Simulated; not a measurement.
Input for the program (plane-wave DFT, PAW):

```yaml
crystal:
  lattice:
    - [1.2389857026, 0.7153287289, 4.0715166638]
    - [-1.2389857026, 0.7153287289, 4.0715166638]
    - [0.0, -1.4306574579, 4.0715166638]
  atoms:
    - { symbol: Cu, position: [0.0, 0.0, 0.0] }
    - { symbol: Ni, position: [0.5, 0.5, 0.5] }
basis:
  ecutwfc: 420
kpoints:
  mp_grid: { grid: [9, 9, 9] }
hamiltonian:
  xc: pbe
scf:
  occupations: { method: gaussian, width: 0.1 }
output:
  forces: true
  stress: true
  eigenvalues: true
relax:
  adjacent_minimum: "off"
  f_tol: 0.05
  max_steps: 80
  cell: { stress_tol: 0.5 }
```

Run as
```bash
dft run input.yaml --threads 1 --pin off --max-ram 2560MiB --backend cpu --events-out ev --progress --plain --runs-dir out
```

Theory: DFT PBE, scalar-relativistic, plane waves, PAW.

Part of what the program printed, abridged (iterations and final results):

```
SCF iter   1: F=—  HF=-12464.862205 eV  |F-HF|=—  |Δ(HF+E_count)|=         —  Δρ=1.20e-2  dr2=2.05e-2  ethr=1.77e-3  ⟨swp⟩=5.4  Hψ=7314  notcnv=0
SCF iter   2: F=—  HF=-12464.860587 eV  |F-HF|=—  |Δ(HF+E_count)|=   1.62e-3  Δρ=6.31e-3  dr2=9.39e-3  ethr=5.54e-5  ⟨swp⟩=1.1  Hψ=2646  notcnv=0
SCF iter   3: F=—  HF=-12464.859539 eV  |F-HF|=—  |Δ(HF+E_count)|=   1.05e-3  Δρ=1.74e-3  dr2=5.40e-4  ethr=2.54e-5  ⟨swp⟩=1.0  Hψ=1932  notcnv=0
SCF iter   4: F=—  HF=-12464.859512 eV  |F-HF|=—  |Δ(HF+E_count)|=   2.70e-5  Δρ=5.85e-4  dr2=3.29e-5  ethr=1.46e-6  ⟨swp⟩=1.7  Hψ=2540  notcnv=0
SCF iter   5: F=—  HF=-12464.859507 eV  |F-HF|=—  |Δ(HF+E_count)|=   4.77e-6  Δρ=8.35e-5  dr2=2.59e-7  ethr=8.89e-8  ⟨swp⟩=2.0  Hψ=2971  notcnv=0
SCF iter   6: F=—  HF=-12464.859508 eV  |F-HF|=—  |Δ(HF+E_count)|=   8.11e-7  Δρ=3.62e-5  dr2=1.40e-7  ethr=2.70e-10  ⟨swp⟩=6.5  Hψ=8771  notcnv=0
SCF iter   7: F=-12464.859508 eV  HF=-12464.859508 eV  |F-HF|=2.14e-8  |Δ(HF+E_count)|=   1.22e-8  Δρ=1.31e-5  dr2=1.98e-8  ethr=2.70e-10  ⟨swp⟩=4.8  Hψ=8034  notcnv=0
SCF 1 converged in 7 iterations: F = -12464.859508 eV  dr2 = 1.98e-8
relax step   1: F+E_penalty+E_count = -12464.85950764 eV  Δ(F+E_penalty+E_count) = +0.000e0 eV  max|allowed force component| = 5.049e-29 eV/Å  Δτ_max = 0.0000 Å  P = +8.235 GPa  Ω = 21.651 Å³  (7 SCF iters, dr2 threshold 1.00e-7 eV, accepted)
Crystal: 2 atoms, lattice volume = 22.093 Å³
Basis set: ecut = 420 eV, 409 PW (Γ), FFT grids on a1−a3, a2−a3, a3, exchange–correlation on 36×36×60 points (8 copies of the dense FFT grid, shifted against one another)
Initial density: handed on by an earlier stage of this run
Initial wavefunctions: those handed on with the density
SCF iter   1: F=—  HF=-12464.879341 eV  |F-HF|=—  |Δ(HF+E_count)|=         —  Δρ=1.09e-2  dr2=2.53e-2  ethr=7.04e-5  ⟨swp⟩=1.0  Hψ=9379  notcnv=0
SCF iter   2: F=—  HF=-12464.876595 eV  |F-HF|=—  |Δ(HF+E_count)|=   2.75e-3  Δρ=2.10e-3  dr2=1.45e-3  ethr=6.84e-5  ⟨swp⟩=1.0  Hψ=1955  notcnv=0
SCF iter   3: F=—  HF=-12464.876321 eV  |F-HF|=—  |Δ(HF+E_count)|=   2.74e-4  Δρ=1.29e-3  dr2=3.41e-4  ethr=3.93e-6  ⟨swp⟩=2.2  Hψ=2583  notcnv=0
SCF iter   4: F=—  HF=-12464.876288 eV  |F-HF|=—  |Δ(HF+E_count)|=   3.27e-5  Δρ=1.43e-4  dr2=9.23e-7  ethr=9.22e-7  ⟨swp⟩=1.0  Hψ=1956  notcnv=0
SCF iter   5: F=—  HF=-12464.876291 eV  |F-HF|=—  |Δ(HF+E_count)|=   3.45e-6  Δρ=6.07e-5  dr2=3.01e-7  ethr=2.49e-9  ⟨swp⟩=2.0  Hψ=3531  notcnv=0
SCF iter   6: F=-12464.876292 eV  HF=-12464.876292 eV  |F-HF|=1.82e-8  |Δ(HF+E_count)|=   3.81e-7  Δρ=1.81e-5  dr2=2.13e-8  ethr=5.41e-10  ⟨swp⟩=5.0  Hψ=8449  notcnv=0
SCF 2 converged in 6 iterations: F = -12464.876292 eV  dr2 = 2.13e-8
relax step   2: F+E_penalty+E_count = -12464.87629178 eV  Δ(F+E_penalty+E_count) = -1.678e-2 eV  max|allowed force component| = 5.049e-29 eV/Å  Δτ_max = 0.0000 Å  P = +4.166 GPa  Ω = 22.093 Å³  energy of the carried Pulay correction = -2.940e-4 eV  (6 SCF iters, dr2 threshold 2.00e-7 eV, accepted)
Crystal: 2 atoms, lattice volume = 22.564 Å³
Basis set: ecut = 420 eV, 457 PW (Γ), FFT grids on a1−a3, a2−a3, a3, exchange–correlation on 36×36×60 points (8 copies of the dense FFT grid, shifted against one another)
SCF iter   1: F=—  HF=-12464.885868 eV  |F-HF|=—  |Δ(HF+E_count)|=         —  Δρ=1.13e-2  dr2=2.80e-2  ethr=7.79e-5  ⟨swp⟩=1.0  Hψ=9465  notcnv=0
SCF iter   2: F=—  HF=-12464.882827 eV  |F-HF|=—  |Δ(HF+E_count)|=   3.04e-3  Δρ=2.19e-3  dr2=1.65e-3  ethr=7.58e-5  ⟨swp⟩=1.0  Hψ=1955  notcnv=0
SCF iter   3: F=—  HF=-12464.882529 eV  |F-HF|=—  |Δ(HF+E_count)|=   2.98e-4  Δρ=1.33e-3  dr2=3.67e-4  ethr=4.45e-6  ⟨swp⟩=2.2  Hψ=2614  notcnv=0
SCF iter   4: F=—  HF=-12464.882493 eV  |F-HF|=—  |Δ(HF+E_count)|=   3.61e-5  Δρ=1.47e-4  dr2=1.09e-6  ethr=9.91e-7  ⟨swp⟩=1.0  Hψ=1956  notcnv=0
SCF iter   5: F=—  HF=-12464.882504 eV  |F-HF|=—  |Δ(HF+E_count)|=   1.17e-5  Δρ=6.62e-5  dr2=3.64e-7  ethr=2.96e-9  ⟨swp⟩=2.0  Hψ=3539  notcnv=0
SCF iter   6: F=-12464.882505 eV  HF=-12464.882505 eV  |F-HF|=2.90e-8  |Δ(HF+E_count)|=   4.34e-7  Δρ=1.89e-5  dr2=2.51e-8  ethr=5.41e-10  ⟨swp⟩=5.0  Hψ=8469  notcnv=0
SCF 3 converged in 6 iterations: F = -12464.882505 eV  dr2 = 2.51e-8
relax step   3: F+E_penalty+E_count = -12464.88250479 eV  Δ(F+E_penalty+E_count) = -6.213e-3 eV  max|allowed force component| = 3.366e-29 eV/Å  Δτ_max = 0.0000 Å  P = +0.311 GPa  Ω = 22.564 Å³  energy of the carried Pulay correction = -6.011e-4 eV  (6 SCF iters, dr2 threshold 2.00e-7 eV, accepted)
Initial wavefunctions: pseudopotential atomic-orbital guess (no wavefunctions were taken with the density)
SCF iter   1: F=—  HF=-12464.882031 eV  |F-HF|=—  |Δ(HF+E_count)|=         —  Δρ=1.32e-3  dr2=8.43e-6  ethr=2.50e-8  ⟨swp⟩=3.1  Hψ=13205  notcnv=0
SCF iter   2: F=—  HF=-12464.882747 eV  |F-HF|=—  |Δ(HF+E_count)|=   7.15e-4  Δρ=6.61e-4  dr2=2.17e-6  ethr=2.28e-8  ⟨swp⟩=1.0  Hψ=1955  notcnv=0
SCF iter   3: F=—  HF=-12464.882978 eV  |F-HF|=—  |Δ(HF+E_count)|=   2.32e-4  Δρ=2.40e-5  dr2=4.32e-8  ethr=5.86e-9  ⟨swp⟩=1.0  Hψ=1955  notcnv=0
SCF iter   4: F=-12464.882978 eV  HF=-12464.882978 eV  |F-HF|=2.72e-9  |Δ(HF+E_count)|=   1.10e-7  Δρ=4.23e-6  dr2=1.44e-9  ethr=1.17e-10  ⟨swp⟩=2.1  Hψ=2967  notcnv=0
SCF iter   5: F=-12464.882978 eV  HF=-12464.882978 eV  |F-HF|=6.18e-11  |Δ(HF+E_count)|=   3.75e-9  Δρ=7.71e-7  dr2=9.81e-11  ethr=3.89e-12  ⟨swp⟩=2.0  Hψ=3163  notcnv=0
SCF iter   6: F=-12464.882978 eV  HF=-12464.882978 eV  |F-HF|=3.64e-12  |Δ(HF+E_count)|=  4.00e-11  Δρ=1.49e-7  dr2=3.71e-12  ethr=1.00e-12  ⟨swp⟩=2.2  Hψ=5868  notcnv=0
SCF 4 converged in 6 iterations: F = -12464.882978 eV  dr2 = 3.71e-12
SCF converged after 6 iterations
Free energy (F): -12464.882978 eV
Harris-Foulkes:  -12464.882978 eV  (|F-HF|=3.64e-12)
Internal energy: -12464.877844 eV  (E = F + TS)
E sigma→0 (E₀):  -12464.880411 eV
Entropy (-TS):   -0.005135 eV (-2.567 meV/atom)
Fermi energy:    17.327490 eV
--- Per-component energies (eV) ---
  E_band       = -637.959530
  E_kinetic    = 582.871495
  E_local      = -7472.649926  (includes V_loc(G=0)·N_el)
  E_nonlocal   = 1026.403354
  E_hartree    = 3214.525427
  E_xc         = -174.387297
  E_vxc        = -224.964654  (∫ρ·V_xc dr)
  E_paw        = -3293.439028  (= ΣΔE_a)
  E_vpaw       = -978.671348  (= ΣTr[D̂ρ^β])
  E_aug_tail   = 0.000657  (compensation charges beyond the density's cutoff)
  E_ewald      = -6348.202525
  E_smearing   = -0.005135  (= −TS)
--- Forces (eV/Å), atoms counted from 1 ---
  atom   1  Cu     0.00000000     0.00000000     0.00000000
  atom   2  Ni     0.00000000     0.00000000     0.00000000
--- Stress (GPa, compression-positive) ---
        0.242133       0.000000       0.000000
        0.000000       0.242133       0.000000
        0.000000       0.000000       0.346658
  P = ⅓ Tr σ = 0.2770 GPa (2.770 kbar)
--- Band table (eV; the first three rows and the last of 85) ---
  k-point 0: bands = ["-95.0800", "-85.4764", "-52.4530", "-52.3945", "-52.3945", "-45.8627", "-45.8627", "-45.7328", "8.2268", "12.6109", "14.5513", "14.5513", "15.1164", "15.1164", "15.1189", "16.0604", "16.0604", "16.7202", "17.0860", "17.0860", "22.2919", "39.2417", "40.6018"]
  k-point 1: bands = ["-95.0786", "-85.4741", "-52.4515", "-52.4063", "-52.3974", "-45.8807", "-45.8671", "-45.7306", "8.6558", "12.8566", "14.4360", "14.6968", "14.8125", "15.1510", "15.2086", "15.7479", "16.1445", "16.1719", "17.0323", "18.4017", "22.4812", "36.0293", "38.9844"]
  k-point 2: bands = ["-95.0751", "-85.4681", "-52.4476", "-52.4363", "-52.4050", "-45.9263", "-45.8784", "-45.7250", "9.8798", "13.4106", "14.1454", "14.3136", "15.0651", "15.0814", "15.2136", "15.5837", "15.9603", "16.5202", "16.8911", "20.0452", "23.2898", "30.7953", "34.6408"]
  k-point 84: bands = ["-95.0786", "-85.4741", "-52.4509", "-52.4063", "-52.3974", "-45.8807", "-45.8671", "-45.7316", "10.4866", "11.0618", "14.1761", "14.4566", "14.7752", "14.9543", "15.3981", "15.6775", "15.8997", "15.9494", "16.8737", "16.9698", "30.6328", "31.5443", "35.7454"]
--- Relaxed structure (3 steps of the walk, 3 accepted, 1 SCFs on fresh bases) ---
  F+E_penalty+E_count = -12464.88297833 eV   max|allowed force component| = 1.010e-28 eV/Å   (the final SCF, on the basis selected at the relaxed cell)
  cell:  # Å, volume = 22.5643 Å³
    - [1.25478523, 0.72445059, 4.13706548]
    - [-1.25478523, 0.72445059, 4.13706548]
    - [0.0, -1.44890119, 4.13706548]
  atoms:
    - { symbol: Cu, position: [0.0, 0.0, 0.0] }
    - { symbol: Ni, position: [0.5, 0.5, 0.5] }
```

The relaxation met its thresholds.

Time: 13 s on 1 thread of Arm Neoverse V1, on a shared host, peak memory 0.34 GiB.

The k mesh is coarse.